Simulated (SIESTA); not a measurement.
TiNi:

```
Ni Ti
1.0
     2.98807    0.00000    0.00000
     0.00000    2.98807    0.00000
     0.00000    0.00000    2.98807
Ni Ti
1 1
Direct
  0.00000 0.00000 0.00000
  0.50000 0.50000 0.50000
```

The cell comes from a database or a generator and needn't be the stable form of this composition.

- Program: SIESTA 5.4.2
- Task: single point
- Functional: PBE
- Potentials or basis: PseudoDojo 0.4 standard (PBE files)
- Basis: DZP (energy shift 0.003 Ry; two zetas on semicore shells)
- Grid cutoff: 800 Ry
- Energy shift: 0.003 Ry
- k mesh: 9 × 9 × 9
- Occupations: fermi-dirac, width 0.05 eV
- Spin: collinear spin, ferromagnetic start
- Starting moments: [1.0, 1.0] μB

On this cell: pressure 2.6 GPa; largest force zero by symmetry; net moment 0.00 μB per cell; band gap on the k mesh none (metal or under the smearing width).

The same run follows on a disturbed copy (atoms moved at random, drawn with an rms of 0.05 Å):

```xyz
2
Lattice="2.9881 0.0000 0.0000 0.0000 2.9881 0.0000 0.0000 0.0000 2.9881" Properties=species:S:1:pos:R:3 pbc="T T T"
Ni   -0.0564    0.0038   -0.0399
Ti    1.4996    1.4795    1.5226
```

What does the disturbed cell give?

The energy (extrapolated to zero smearing) moves by +10.4 meV/atom; pressure 3.0 GPa; largest force 0.436 eV/Å; net moment 0.00 μB per cell; band gap on the k mesh none (metal or under the smearing width).

Forces on the atoms (eV/Å):
```
Ni   0.288 -0.079  0.317
Ti  -0.288  0.078 -0.316
```

Stress tensor (GPa, compression positive):
```
 3.00 -0.01  0.13
-0.01  3.16  0.04
 0.13  0.04  2.92
```

Caveats: short orbitals over semicore shells can move pressures by several GPa; the basis of atomic orbitals isn't converged, which shifts pressures, moduli and gaps.

Of two timed runs behind this (PBE single point; inputs of 2 atoms), the shorter took 3.8 min of wall time and the longer 4 min, on one thread of Intel Xeon 6975P-C (Granite Rapids). Launch command of the longer: `siesta TiNi.fdf > TiNi.out 2>&1`. The hosts were shared with other jobs, which can slow a run.
